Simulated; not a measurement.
# EuAl2Ge2 (P-3m1): equation of state

How stiff is EuAl2Ge2 in PBE, and what volume does it want? The cell is scaled to several volumes.

Everything below comes from runs of the program. Logs are shortened: lines on timing, memory, paths and dates and some standing lists are left out, and cuts for length are marked.

### 1 The structure

It takes space group P-3m1 (No. 164, trigonal). Conventional cell: a = 4.214 Å, b = 4.214 Å, c = 7.320 Å, α = 90.00°, β = 90.00°, γ = 120.00°. Eu (site symmetry -3m) is surrounded by 6 Ge at 3.13 Å and 6 Al at 3.60 Å. Ge (site symmetry 3m) has 4 Al at 2.53 to 2.71 Å as nearest neighbours. Al (site symmetry 3m) is surrounded by 4 Ge at 2.53 to 2.71 Å.

### 2 Single point, PBE, collinear spin, ferromagnetic start, 21.16 Å³/atom (volume scaled by 0.94)

Input file input.yaml:

```yaml
crystal:
  lattice:
    - [4.1279758621, 0.0, 0.0]
    - [-2.0639879311, 3.5749319628, 0.0]
    - [0.0, 0.0, 7.1705703158]
  atoms:
    - { symbol: Eu, position: [0.0, 0.0, 0.0], spin: 7.0 }
    - { symbol: Ge, position: [0.6666666667, 0.3333333333, 0.7316] }
    - { symbol: Ge, position: [0.3333333333, 0.6666666667, 0.2684] }
    - { symbol: Al, position: [0.6666666667, 0.3333333333, 0.3617] }
    - { symbol: Al, position: [0.3333333333, 0.6666666667, 0.6383] }
hamiltonian:
  xc: pbe
  pseudopotentials: { kind: paw }
magnetization:
  spin_polarized: true
kpoints:
  mp_grid: { grid: [7, 7, 4] }
scf:
  occupations: { method: fermi_dirac, width: 0.05 }
output:
  forces: true
  stress: true
  eigenvalues: true
```

Potentials or basis: built-in PAW.

Started as:

```bash
> dft run input.yaml --threads 2 --pin off --max-ram 5120MiB --backend cpu --events-out ev --progress --plain --runs-dir out
```

The log of the run:

```text
Warning: RAYON_NUM_THREADS=2 ignored (pool sized by the plan → 2); use --threads N
Engine: dft, aarch64-unknown-linux-gnu
Pseudopotentials: kind: paw
Pseudopotential: Eu, paw, valence charge 17, recommended cutoff 420 eV (normal), Eu.paw
Pseudopotential: Ge, paw, valence charge 14, recommended cutoff 420 eV (normal), Ge.paw
Pseudopotential: Al, paw, valence charge 3, recommended cutoff 420 eV (normal), Al.paw
Functional definition: PBE
  parameter kappa = 0.804
  parameter beta = 0.06672455060314922
  exchange = pbe_x(kappa = kappa, mu = beta*pi^2/3)
  correlation = pbe_c(beta = beta)
Crystal: 5 atoms, lattice volume = 105.818 Å³
Basis set: ecut = 420 eV, 2027 PW (Γ), exchange–correlation on 60×60×96 points (8 copies of the dense FFT grid, shifted against one another)
Bands: 35, of which v1, the nominal top of the filled ones, is band 26 counted from 1 (25 counted from 0)
Symmetry: 12 space group operations
Space group: P-3m1 (ITA 164), of the structure as read, at distance tolerance 4.7e-5 Å
Magnetic group: BNS 164.85 (UNI 1315), of the structure as read, at distance tolerance 4.7e-5 Å
k-points: 28 of 196
Non-local potential: Eu, projectors of the file, l = 0: 3, l = 1: 2, l = 2: 2, l = 3: 3
Non-local potential: Ge, projectors of the file, l = 0: 2, l = 1: 2, l = 2: 3, l = 3: 1
Non-local potential: Al, projectors of the file, l = 0: 2, l = 1: 2, l = 2: 1
PAW form: soft (Blöchl's): semilocal exchange-correlation on the pseudo side does not see the compensation charge
PAW one-centre angular grid: Eu, 590 points (default); XC on 64 Gauss nodes
PAW one-centre angular grid: Ge, 590 points (default); XC on 64 Gauss nodes
PAW one-centre angular grid: Al, 110 points (default); XC on 64 Gauss nodes
Initial density: superposition of atomic densities (chi_scale 0.1, normalization cell)
Starting moments: Σ|m| = 7 μB on 1 of 5 sites
Initial wavefunctions: pseudopotential atomic-orbital guess
Functional: x = pbe(κ = 0.804, μ = 0.2195149727645171), c = pbe(β = 0.06672455060314922)
iter 1 solved again at ethr=2.88e-3 eV; its pass at ethr=3.10e-3 eV (dr2=1.47e0 eV) is discarded
SCF iter   1: F=—  HF=-18433.106248 eV  |F-HF|=—  |Δ(HF+E_count)|=         —  Δρ=2.55e-2 (↑2.55e-2 ↓2.01e-2)  dr2=1.47e0  dr2_m=2.64e-1  M=6.752 μB ∫|m|=6.908 μB  β_m=0.30  ethr=2.88e-3  ⟨swp⟩=1.0  Hψ=10756  notcnv=0
Mixer restart at iter 1: flushing history
preconditioner: auto → Kerker (q_TF=auto, 2.416 Å⁻¹)  [metal: Δε(μ)=0.022 eV  Ē_g=17.109 eV  σ=0.050 eV  W_gap=0.11  n_scr=22 (ndim 8)  ℏωp=25.3 eV  f_vac=0.000  D(μ)=5.08/eV (n_scr^D=36)]
spin=Collinear: Kerker preconditioning applied to the charge; magnetization (m = ρ↑ − ρ↓) channel mixes plain (no charge-response kernel on spin).
SCF iter   2: F=—  HF=-18433.230736 eV  |F-HF|=—  |Δ(HF+E_count)|=   1.24e-1  Δρ=1.83e-2 (↑1.83e-2 ↓1.54e-2)  dr2=9.57e-1  dr2_m=1.24e-1  M=6.758 μB ∫|m|=6.920 μB  β_m=0.65  ethr=2.88e-3  ⟨swp⟩=2.1  Hψ=2407  notcnv=0
SCF iter   3: F=—  HF=-18433.405065 eV  |F-HF|=—  |Δ(HF+E_count)|=   1.74e-1  Δρ=1.20e-2 (↑1.20e-2 ↓3.32e-3)  dr2=2.54e-1  dr2_m=3.27e-2  M=6.820 μB ∫|m|=7.035 μB  β_m=0.59  ethr=1.88e-3  ⟨swp⟩=2.5  Hψ=2987  notcnv=0  defer=9
SCF iter   4: F=—  HF=-18433.491597 eV  |F-HF|=—  |Δ(HF+E_count)|=   8.65e-2  Δρ=4.07e-3 (↑4.07e-3 ↓2.27e-3)  dr2=7.09e-2  dr2_m=2.34e-3  M=6.841 μB ∫|m|=7.062 μB  β_m=0.80  ethr=4.97e-4  ⟨swp⟩=3.4  Hψ=4297  notcnv=0  defer=42
SCF iter   5: F=—  HF=-18433.525095 eV  |F-HF|=—  |Δ(HF+E_count)|=   3.35e-2  Δρ=1.52e-3 (↑1.52e-3 ↓7.78e-4)  dr2=9.13e-3  dr2_m=5.74e-4  M=6.871 μB ∫|m|=7.096 μB  β_m=0.84  ethr=1.39e-4  ⟨swp⟩=3.5  Hψ=4649  notcnv=0  defer=70
SCF iter   6: F=—  HF=-18433.524552 eV  |F-HF|=—  |Δ(HF+E_count)|=   5.43e-4  Δρ=6.66e-4 (↑6.66e-4 ↓4.88e-4)  dr2=1.13e-3  dr2_m=4.61e-5  M=6.872 μB ∫|m|=7.095 μB  β_m=0.82  ethr=1.79e-5  ⟨swp⟩=2.5  Hψ=3961  notcnv=0  defer=82
SCF iter   7: F=—  HF=-18433.524789 eV  |F-HF|=—  |Δ(HF+E_count)|=   2.37e-4  Δρ=4.41e-4 (↑4.41e-4 ↓2.27e-4)  dr2=4.25e-4  dr2_m=3.30e-5  M=6.869 μB ∫|m|=7.091 μB  β_m=0.86  ethr=2.23e-6  ⟨swp⟩=2.0  Hψ=3610  notcnv=0  defer=82
SCF iter   8: F=—  HF=-18433.525008 eV  |F-HF|=—  |Δ(HF+E_count)|=   2.19e-4  Δρ=1.93e-4 (↑1.93e-4 ↓8.43e-5)  dr2=9.68e-5  dr2_m=7.30e-6  M=6.866 μB ∫|m|=7.088 μB  β_m=0.93  ethr=8.33e-7  ⟨swp⟩=2.0  Hψ=3611  notcnv=0  defer=82
SCF iter   9: F=—  HF=-18433.526166 eV  |F-HF|=—  |Δ(HF+E_count)|=   1.16e-3  Δρ=8.53e-5 (↑8.53e-5 ↓2.98e-5)  dr2=1.52e-5  dr2_m=1.50e-6  M=6.865 μB ∫|m|=7.087 μB  β_m=0.96  ethr=1.90e-7  ⟨swp⟩=2.0  Hψ=3339  notcnv=0  defer=83
SCF iter  10: F=—  HF=-18433.526178 eV  |F-HF|=—  |Δ(HF+E_count)|=   1.17e-5  Δρ=1.35e-5 (↑1.35e-5 ↓7.94e-6)  dr2=8.42e-7  dr2_m=3.39e-8  M=6.865 μB ∫|m|=7.087 μB  β_m=0.98  ethr=2.98e-8  ⟨swp⟩=2.0  Hψ=3403  notcnv=0  defer=84
SCF iter  11: F=—  HF=-18433.526178 eV  |F-HF|=—  |Δ(HF+E_count)|=   5.01e-7  Δρ=4.28e-6 (↑4.28e-6 ↓2.16e-6)  dr2=7.95e-8  dr2_m=3.59e-9  M=6.865 μB ∫|m|=7.087 μB  β_m=0.99  ethr=1.65e-9  ⟨swp⟩=2.0  Hψ=2857  notcnv=0  defer=82
SCF iter  12: F=-18433.526178 eV  HF=-18433.526178 eV  |F-HF|=4.51e-10  |Δ(HF+E_count)|=   3.02e-8  Δρ=8.89e-7 (↑8.89e-7 ↓8.68e-7)  dr2=5.61e-9  dr2_m=9.19e-11  M=6.865 μB ∫|m|=7.087 μB  ethr=1.56e-10  ⟨swp⟩=7.7  Hψ=8707  notcnv=0
SCF 1 converged in 12 iterations: F = -18433.526178 eV  dr2 = 5.61e-9
SCF converged after 12 iterations
Magnetization: 6.8648 μB (28.9324 up, 22.0676 down)
Absolute magnetization: 7.0877 μB (∫|ρ↑−ρ↓|, with the PAW one-centre terms)
Spin contamination: 0.0621 ħ² per cell (⟨S²⟩ above its minimum at these occupations)
Per-site moments (μB) at R_I (Å): [(6.695961466928624, 1.2636292260238464), (-0.027238785062054616, 1.0211055350479858), (-0.02723878506205462, 1.0211055350479858), (-0.006498411103502836, 1.0211055350479858), (-0.0064984111035027835, 1.0211055350479858)]
Free energy (F): -18433.526178 eV
Harris-Foulkes:  -18433.526178 eV  (|F-HF|=4.51e-10)
Internal energy: -18433.505762 eV  (E = F + TS)
E sigma→0 (E₀):  -18433.515970 eV
Entropy (-TS):   -0.020416 eV (-4.083 meV/atom)
Fermi energy:    9.875989 eV
--- Per-component energies (eV) ---
  E_band       = -245.703355
  E_kinetic    = 628.915099
  E_local      = -7275.836352  (includes V_loc(G=0)·N_el)
  E_nonlocal   = 1322.853046
  E_hartree    = 3162.142154
  E_xc         = -412.685463
  E_vxc        = -396.448288  (∫ρ·V_xc dr)
  E_paw        = -11358.019951  (= ΣΔE_a)
  E_vpaw       = -849.472739  (= ΣTr[D̂ρ^β])
  E_aug_tail   = 0.000568  (compensation charges beyond the density's cutoff)
  E_ewald      = -4500.874862
  E_smearing   = -0.020416  (= −TS)
  E_closure    = -0.000000  (closes the sum)
  Σ components = -18433.526178   (vs F -18433.526178, Δ=0.00e0)
--- Forces (eV/Å), atoms counted from 1 ---
  atom   1  Eu     0.00000000    -0.00000000     0.00000000
  atom   2  Ge     0.00000000     0.00000000     0.26932368
  atom   3  Ge    -0.00000000    -0.00000000    -0.26932368
  atom   4  Al     0.00000000     0.00000000     0.37395223
  atom   5  Al    -0.00000000    -0.00000000    -0.37395223
  max |Σ_I F_I| component: 5.55e-17 eV/Å
--- Stress (GPa, compression-positive) ---
        6.003836      -0.000000      -0.000000
       -0.000000       6.003836      -0.000000
       -0.000000      -0.000000       0.951228
  P = ⅓ Tr σ = 4.3196 GPa (43.196 kbar)
--- Band table (eV; the first three rows and the last of 56) ---
  k-point 0 ↑: bands = ["-31.3316", "-14.1342", "-14.1342", "-14.1335", "-14.1335", "-14.1229", "-14.1226", "-14.1056", "-14.1056", "-14.1049", "-14.1049", "-10.2047", "-9.9958", "-9.9958", "-1.3798", "0.6537", "4.4636", "8.2736", "8.2736", "9.1761", "9.1834", "9.1834", "9.4050", "9.5430", "9.5430", "9.6467", "10.0587", "10.4474", "10.4474", "10.5258", "11.0958", "11.6871", "11.6871", "12.1988", "12.1988"]
  k-point 1 ↑: bands = ["-31.3316", "-14.1358", "-14.1358", "-14.1319", "-14.1319", "-14.1228", "-14.1226", "-14.1055", "-14.1055", "-14.1049", "-14.1049", "-10.2055", "-9.9958", "-9.9958", "-1.2439", "0.3293", "5.0718", "8.3921", "8.3921", "8.3979", "9.1219", "9.1219", "9.3776", "9.5474", "9.5474", "9.6320", "9.6467", "10.0436", "10.0436", "10.3016", "11.5432", "11.5432", "11.8322", "12.7568", "12.7568"]
  k-point 2 ↑: bands = ["-31.3316", "-14.1366", "-14.1366", "-14.1311", "-14.1311", "-14.1227", "-14.1227", "-14.1054", "-14.1054", "-14.1050", "-14.1050", "-10.2063", "-9.9958", "-9.9958", "-1.0507", "-0.0225", "6.0801", "7.1285", "8.5910", "8.5910", "8.9667", "8.9667", "9.4022", "9.5519", "9.5519", "9.5834", "9.6467", "9.7743", "9.7743", "10.2500", "11.3784", "11.3784", "11.9702", "13.2128", "13.6370"]
  k-point 27 ↓: bands = ["-28.2904", "-14.1417", "-14.1399", "-14.1393", "-14.1348", "-14.1258", "-14.1254", "-14.1125", "-14.1120", "-14.1110", "-14.1100", "-7.9900", "-7.9017", "-7.8884", "0.6522", "1.2379", "4.1807", "4.6236", "5.8940", "6.8467", "7.5440", "8.2789", "11.1689", "11.2234", "13.1742", "13.5543", "13.6489", "14.0761", "14.1607", "14.1963", "14.2446", "14.2953", "14.6637", "14.7479", "14.9076"]
```

Wall time 10 s (2 threads of Arm Neoverse V1, shared host); peak memory 0.52 GiB.

Results:

* Free energy: -18433.5262 eV
* Pressure: 4.3 GPa
* Largest force: 0.374 eV/Å
* Band gap on the k mesh: none (metal or under the smearing width)
* Net moment: 6.86 μB per cell
* Absolute moment: 7.09 μB per cell
* Site moments: Eu +6.70; Ge -0.03; Al -0.01 μB

Caveat: spin-orbit coupling is left out, which moves the levels of the heavy elements; without U or exact exchange the f levels are misplaced, which can close gaps and shift moments and volumes.

### 3 Single point, PBE, collinear spin, ferromagnetic start, 21.61 Å³/atom (volume scaled by 0.96)

Edit input.yaml of step 2 so:

```diff
@@ -2,5 +2,5 @@
   lattice:
-    - [4.1279758621, 0.0, 0.0]
-    - [-2.0639879311, 3.5749319628, 0.0]
-    - [0.0, 0.0, 7.1705703158]
+    - [4.1570470725, 0.0, 0.0]
+    - [-2.0785235362, 3.6001083695, 0.0]
+    - [0.0, 0.0, 7.2210689536]
   atoms:
```

Potentials or basis: built-in PAW.

Started as:

```bash
> dft run input.yaml --threads 2 --pin off --max-ram 5120MiB --backend cpu --events-out ev --progress --plain --runs-dir out
```

The log of the run:

```text
Warning: RAYON_NUM_THREADS=2 ignored (pool sized by the plan → 2); use --threads N
[... 10 set-up lines as earlier in the session ...]
Crystal: 5 atoms, lattice volume = 108.069 Å³
Basis set: ecut = 420 eV, 2059 PW (Γ), exchange–correlation on 60×60×100 points (8 copies of the dense FFT grid, shifted against one another)
Bands: 35, of which v1, the nominal top of the filled ones, is band 26 counted from 1 (25 counted from 0)
[... 1 set-up line as earlier in the session ...]
Space group: P-3m1 (ITA 164), of the structure as read, at distance tolerance 4.8e-5 Å
Magnetic group: BNS 164.85 (UNI 1315), of the structure as read, at distance tolerance 4.8e-5 Å
k-points: 28 of 196
[... 8 set-up lines as earlier in the session ...]
Starting moments: Σ|m| = 7 μB on 1 of 5 sites
[... 2 set-up lines as earlier in the session ...]
iter 1 solved again at ethr=2.88e-3 eV; its pass at ethr=3.10e-3 eV (dr2=1.47e0 eV) is discarded
SCF iter   1: F=—  HF=-18433.125963 eV  |F-HF|=—  |Δ(HF+E_count)|=         —  Δρ=2.59e-2 (↑2.59e-2 ↓1.98e-2)  dr2=1.47e0  dr2_m=2.78e-1  M=6.759 μB ∫|m|=6.912 μB  β_m=0.30  ethr=2.88e-3  ⟨swp⟩=1.0  Hψ=10803  notcnv=0
Mixer restart at iter 1: flushing history
preconditioner: auto → Kerker (q_TF=auto, 2.407 Å⁻¹)  [metal: Δε(μ)=0.018 eV  Ē_g=17.080 eV  σ=0.050 eV  W_gap=0.09  n_scr=22 (ndim 8)  ℏωp=25.0 eV  f_vac=0.000  D(μ)=5.25/eV (n_scr^D=36)]
spin=Collinear: Kerker preconditioning applied to the charge; magnetization (m = ρ↑ − ρ↓) channel mixes plain (no charge-response kernel on spin).
SCF iter   2: F=—  HF=-18433.257214 eV  |F-HF|=—  |Δ(HF+E_count)|=   1.31e-1  Δρ=1.84e-2 (↑1.84e-2 ↓1.51e-2)  dr2=9.48e-1  dr2_m=1.30e-1  M=6.764 μB ∫|m|=6.924 μB  β_m=0.64  ethr=2.87e-3  ⟨swp⟩=2.1  Hψ=2411  notcnv=0
SCF iter   3: F=—  HF=-18433.444507 eV  |F-HF|=—  |Δ(HF+E_count)|=   1.87e-1  Δρ=1.22e-2 (↑1.22e-2 ↓3.44e-3)  dr2=2.58e-1  dr2_m=3.47e-2  M=6.824 μB ∫|m|=7.037 μB  β_m=0.59  ethr=1.86e-3  ⟨swp⟩=2.5  Hψ=3031  notcnv=0  defer=9
SCF iter   4: F=—  HF=-18433.539409 eV  |F-HF|=—  |Δ(HF+E_count)|=   9.49e-2  Δρ=4.24e-3 (↑4.24e-3 ↓2.24e-3)  dr2=7.44e-2  dr2_m=2.60e-3  M=6.845 μB ∫|m|=7.068 μB  β_m=0.80  ethr=5.06e-4  ⟨swp⟩=3.4  Hψ=4310  notcnv=0  defer=42
SCF iter   5: F=—  HF=-18433.575404 eV  |F-HF|=—  |Δ(HF+E_count)|=   3.60e-2  Δρ=1.28e-3 (↑1.28e-3 ↓7.88e-4)  dr2=8.21e-3  dr2_m=4.15e-4  M=6.878 μB ∫|m|=7.102 μB  β_m=0.85  ethr=1.46e-4  ⟨swp⟩=3.6  Hψ=4666  notcnv=0  defer=71
SCF iter   6: F=—  HF=-18433.574994 eV  |F-HF|=—  |Δ(HF+E_count)|=   4.11e-4  Δρ=6.70e-4 (↑6.70e-4 ↓4.62e-4)  dr2=1.13e-3  dr2_m=5.26e-5  M=6.879 μB ∫|m|=7.101 μB  β_m=0.85  ethr=1.61e-5  ⟨swp⟩=2.4  Hψ=3900  notcnv=0  defer=85
SCF iter   7: F=—  HF=-18433.575335 eV  |F-HF|=—  |Δ(HF+E_count)|=   3.42e-4  Δρ=3.99e-4 (↑3.99e-4 ↓2.39e-4)  dr2=4.23e-4  dr2_m=2.44e-5  M=6.875 μB ∫|m|=7.096 μB  β_m=0.84  ethr=2.21e-6  ⟨swp⟩=2.0  Hψ=3610  notcnv=0  defer=85
SCF iter   8: F=—  HF=-18433.575455 eV  |F-HF|=—  |Δ(HF+E_count)|=   1.20e-4  Δρ=1.84e-4 (↑1.84e-4 ↓8.73e-5)  dr2=1.01e-4  dr2_m=6.45e-6  M=6.872 μB ∫|m|=7.094 μB  β_m=0.92  ethr=8.30e-7  ⟨swp⟩=2.0  Hψ=3479  notcnv=0  defer=86
SCF iter   9: F=—  HF=-18433.575509 eV  |F-HF|=—  |Δ(HF+E_count)|=   5.36e-5  Δρ=7.69e-5 (↑7.69e-5 ↓3.24e-5)  dr2=1.62e-5  dr2_m=1.17e-6  M=6.871 μB ∫|m|=7.093 μB  β_m=0.96  ethr=1.98e-7  ⟨swp⟩=2.0  Hψ=2719  notcnv=0  defer=89
SCF iter  10: F=—  HF=-18433.575390 eV  |F-HF|=—  |Δ(HF+E_count)|=   1.19e-4  Δρ=1.14e-5 (↑1.14e-5 ↓7.92e-6)  dr2=7.25e-7  dr2_m=2.63e-8  M=6.871 μB ∫|m|=7.093 μB  β_m=0.98  ethr=3.17e-8  ⟨swp⟩=2.0  Hψ=3400  notcnv=0  defer=89
SCF iter  11: F=—  HF=-18433.575391 eV  |F-HF|=—  |Δ(HF+E_count)|=   3.81e-7  Δρ=6.30e-6 (↑6.30e-6 ↓2.50e-6)  dr2=1.35e-7  dr2_m=7.82e-9  M=6.871 μB ∫|m|=7.093 μB  β_m=0.99  ethr=1.42e-9  ⟨swp⟩=2.2  Hψ=2798  notcnv=0  defer=89
SCF iter  12: F=—  HF=-18433.575391 eV  |F-HF|=—  |Δ(HF+E_count)|=   3.00e-8  Δρ=1.58e-6 (↑1.58e-6 ↓8.47e-7)  dr2=6.81e-9  dr2_m=5.90e-10  M=6.871 μB ∫|m|=7.093 μB  β_m=0.99  ethr=2.64e-10  ⟨swp⟩=2.0  Hψ=3397  notcnv=0  defer=89
SCF iter  13: F=-18433.575391 eV  HF=-18433.575391 eV  |F-HF|=4.01e-9  |Δ(HF+E_count)|=   7.75e-9  Δρ=2.07e-6 (↑2.07e-6 ↓3.07e-7)  dr2=5.68e-9  dr2_m=1.02e-9  M=6.871 μB ∫|m|=7.093 μB  ethr=1.33e-11  ⟨swp⟩=7.0  Hψ=7623  notcnv=0
SCF 1 converged in 13 iterations: F = -18433.575391 eV  dr2 = 5.68e-9
SCF converged after 13 iterations
Magnetization: 6.8709 μB (28.9354 up, 22.0646 down)
Absolute magnetization: 7.0935 μB (∫|ρ↑−ρ↓|, with the PAW one-centre terms)
Spin contamination: 0.0617 ħ² per cell (⟨S²⟩ above its minimum at these occupations)
Per-site moments (μB) at R_I (Å): [(6.708600391814546, 1.2725283165910792), (-0.02732931971805927, 1.0282966560291535), (-0.027329319718059106, 1.0282966560291535), (-0.006410871071099073, 1.0282966560291535), (-0.006410871071098994, 1.0282966560291535)]
Free energy (F): -18433.575391 eV
Harris-Foulkes:  -18433.575391 eV  (|F-HF|=4.01e-9)
Internal energy: -18433.554657 eV  (E = F + TS)
E sigma→0 (E₀):  -18433.565024 eV
Entropy (-TS):   -0.020734 eV (-4.147 meV/atom)
Fermi energy:    9.621522 eV
--- Per-component energies (eV) ---
  E_band       = -258.079647
  E_kinetic    = 626.924168
  E_local      = -7325.539638  (includes V_loc(G=0)·N_el)
  E_nonlocal   = 1323.434095
  E_hartree    = 3181.134721
  E_xc         = -411.755697
  E_vxc        = -395.223516  (∫ρ·V_xc dr)
  E_paw        = -11358.353818  (= ΣΔE_a)
  E_vpaw       = -849.949484  (= ΣTr[D̂ρ^β])
  E_aug_tail   = 0.000695  (compensation charges beyond the density's cutoff)
  E_ewald      = -4469.399183
  E_smearing   = -0.020734  (= −TS)
  E_closure    = 0.000000  (closes the sum)
  Σ components = -18433.575391   (vs F -18433.575391, Δ=0.00e0)
--- Forces (eV/Å), atoms counted from 1 ---
  atom   1  Eu    -0.00000000    -0.00000000     0.00000000
  atom   2  Ge    -0.00000000     0.00000000     0.20267116
  atom   3  Ge     0.00000000    -0.00000000    -0.20267116
  atom   4  Al    -0.00000000     0.00000000     0.36137762
  atom   5  Al     0.00000000    -0.00000000    -0.36137762
  max |Σ_I F_I| component: 9.25e-18 eV/Å
--- Stress (GPa, compression-positive) ---
        4.241169       0.000000       0.000000
        0.000000       4.241169       0.000000
        0.000000       0.000000      -0.341417
  P = ⅓ Tr σ = 2.7136 GPa (27.136 kbar)
--- Band table (eV; the first three rows and the last of 56) ---
  k-point 0 ↑: bands = ["-31.6091", "-14.3861", "-14.3861", "-14.3856", "-14.3856", "-14.3754", "-14.3751", "-14.3592", "-14.3592", "-14.3585", "-14.3585", "-10.4701", "-10.2785", "-10.2785", "-1.5162", "0.4516", "4.2779", "8.0451", "8.0451", "8.9340", "8.9419", "8.9419", "9.1521", "9.2926", "9.2926", "9.3907", "9.7529", "10.1698", "10.1698", "10.2830", "10.7606", "11.4226", "11.4226", "11.7834", "11.9342"]
  k-point 1 ↑: bands = ["-31.6091", "-14.3876", "-14.3876", "-14.3841", "-14.3841", "-14.3753", "-14.3752", "-14.3591", "-14.3591", "-14.3586", "-14.3586", "-10.4708", "-10.2785", "-10.2785", "-1.3851", "0.1418", "4.8688", "8.1604", "8.1612", "8.1612", "8.8825", "8.8825", "9.1258", "9.2967", "9.2967", "9.3765", "9.3907", "9.7783", "9.7783", "9.9665", "11.2873", "11.2873", "11.4949", "12.3869", "12.4682"]
  k-point 2 ↑: bands = ["-31.6091", "-14.3883", "-14.3883", "-14.3834", "-14.3834", "-14.3753", "-14.3752", "-14.3590", "-14.3590", "-14.3587", "-14.3587", "-10.4715", "-10.2785", "-10.2785", "-1.1994", "-0.1954", "5.8462", "6.9145", "8.3548", "8.3548", "8.7326", "8.7326", "9.1568", "9.3010", "9.3010", "9.3316", "9.3907", "9.5149", "9.5149", "9.9043", "11.1269", "11.1269", "11.6044", "12.8803", "13.3221"]
  k-point 27 ↓: bands = ["-28.5632", "-14.3934", "-14.3918", "-14.3913", "-14.3872", "-14.3787", "-14.3783", "-14.3660", "-14.3655", "-14.3646", "-14.3637", "-8.2490", "-8.1671", "-8.1545", "0.4701", "1.0338", "3.9679", "4.3933", "5.7046", "6.6347", "7.3300", "8.0522", "10.8938", "10.9591", "12.9027", "13.2697", "13.3779", "13.8118", "13.9046", "13.9384", "13.9905", "14.0421", "14.3717", "14.4443", "14.6045"]
```

Run time: 12 s. Hardware: 2 threads of Arm Neoverse V1, shared host; peak memory 0.53 GiB.

What came out:

```
Free energy            : -18433.5754 eV
Pressure               : 2.7 GPa
Largest force          : 0.361 eV/Å
Band gap on the k mesh : none (metal or under the smearing width)
Net moment             : 6.87 μB per cell
Absolute moment        : 7.09 μB per cell
Site moments           : Eu +6.71; Ge -0.03; Al -0.01 μB
```

Caveat: spin-orbit coupling is left out, which moves the levels of the heavy elements; without U or exact exchange the f levels are misplaced, which can close gaps and shift moments and volumes.

(Part 1 of 2 ends here.)
